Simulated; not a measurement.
**Stress against strain in BaTiO₃**

```
CELL_PARAMETERS angstrom
4.00730 0.00000 0.00000
0.00000 4.00730 0.00000
0.00000 0.00000 4.00730
ATOMIC_POSITIONS crystal
Ba 0.50000 0.50000 0.50000
Ti 0.00000 0.00000 0.00000
O 0.50000 0.00000 0.00000
O 0.00000 0.50000 0.00000
O 0.00000 0.00000 0.50000
```

Atoms are numbered in the order listed.

The cell is COD entry 1507757, as deposited and not checked against the literature; nothing was relaxed.

Spin–orbit coupling is left out, though it moves levels of the heavy atoms by tenths of an eV or more.

Method: DFT, PBE, all-electron LAPW, scalar-relativistic.

Settings: a Γ-centred 8×8×8 k mesh, Fermi–Dirac smearing of 0.05 eV, basis error target 1 meV/atom, no spin polarisation.

The strain is applied along the Cartesian axes of the cell as listed (the other components stay zero). Fractional coordinates are held (clamped ions).

σ is the change of stress from the unstrained cell, whose pressure is 1.50 GPa (positive in compression); in σ tension is positive, so slopes are stress–strain coefficients at that pressure.

Only quantities that a quadratic follows smoothly over the whole series are listed; rougher ones are left out.

```tsv
εzz	σzz (GPa)	σxx (GPa)
-0.0300	-10.31	-3.48
-0.0200	-6.52	-2.26
0.0000	0.00	0.00
0.0100	2.79	1.04
0.0200	5.30	2.03
0.0300	7.56	2.97
```

(1) Fit the series and read off the stiffness at zero strain.

(2) One run, at εzz = -0.0100, is withheld. Predict its row.

## Answers

(1) Least-squares fits y = p0 + p1 x + p2 x² to the rows give σzz (GPa): p1 = 297, p2 = -1500; σxx (GPa): p1 = 107, p2 = -280. So C11 = 297 GPa and C12 = 107 GPa, which gives B = (C11 + 2 C12)/3 = 170 GPa.

(2) The fits give -3.13, -1.11; the run gave -3.09, -1.10.

Run times: 7 timed runs behind this (inputs of 5 atoms) took 30 to 77 s of wall time each (median 67 s), on 2 threads of Arm Neoverse V1 or Intel Xeon 6975P-C (Granite Rapids). Launch command: `dft run input.yaml --threads 2 --pin off --max-ram 6144MiB --backend cpu --events-out ev --progress --plain --runs-dir out`. The hosts were shared, and the program was a development build.
